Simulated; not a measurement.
# CuCl2: the effect of target pressure

The system is CuCl2.

```
Cu Cl
1.0
    -2.25486    2.25486    6.85990
     2.25486   -2.25486    6.85990
     2.25486    2.25486   -6.85990
Cu Cl
1 2
Direct
  0.00000 0.00000 0.00000
  0.00000 0.50000 0.50000
  0.50000 0.00000 0.50000
```

Measurements of this composition are mostly on another form, of space group No. 12.

Alike in all runs:

| Item | Value |
| --- | --- |
| Program | unnamed code |
| Task | relaxation of cell and atoms |
| Functional | r2SCAN |
| Potentials or basis | built-in PAW |
| Cutoff | 500 eV (not typed: the program's choice for these potentials) |
| k mesh | 8 × 8 × 8 |
| Occupations | fermi-dirac, width 0.05 eV |
| Spin | no spin polarisation |

Each run relaxes the cell or the atoms first.

```csv
target pressure,relaxed volume (Å³/atom)
0 GPa,46.10
2 GPa,22.92
5 GPa,?
10 GPa,19.11
20 GPa,17.16
30 GPa,15.83
```

**Question.** What does the run with target pressure 5 GPa give?

**Answer.** Relaxed volume 20.77 Å³/atom.

Worked out: The relaxed volume follows no smooth curve through the other rows.

Caveats: the plane-wave basis is chosen anew once the cell has moved, so the energies of steps on either side of that aren't comparable; an odd number of electrons without spin polarisation forces a metal; a magnetic or distorted state may lie lower; the run has no spin polarisation; the PAW data sets come from PBE, with cores solved anew for the run's functional, which leaves a small shift of forces and pressure; the volume moved by over 15 % (some runs).

Cost: 6 timed runs behind this (r2SCAN cell relaxation; inputs of 3 atoms) took 37 s to 2.8 min of wall time each (median 2.4 min), on 2 threads of Arm Neoverse V2. Launch command: `dft run input.yaml --threads 2 --pin off --max-ram 5632MiB --backend cpu --events-out ev --progress --plain --runs-dir out`. The hosts were shared, and the program was a development build.
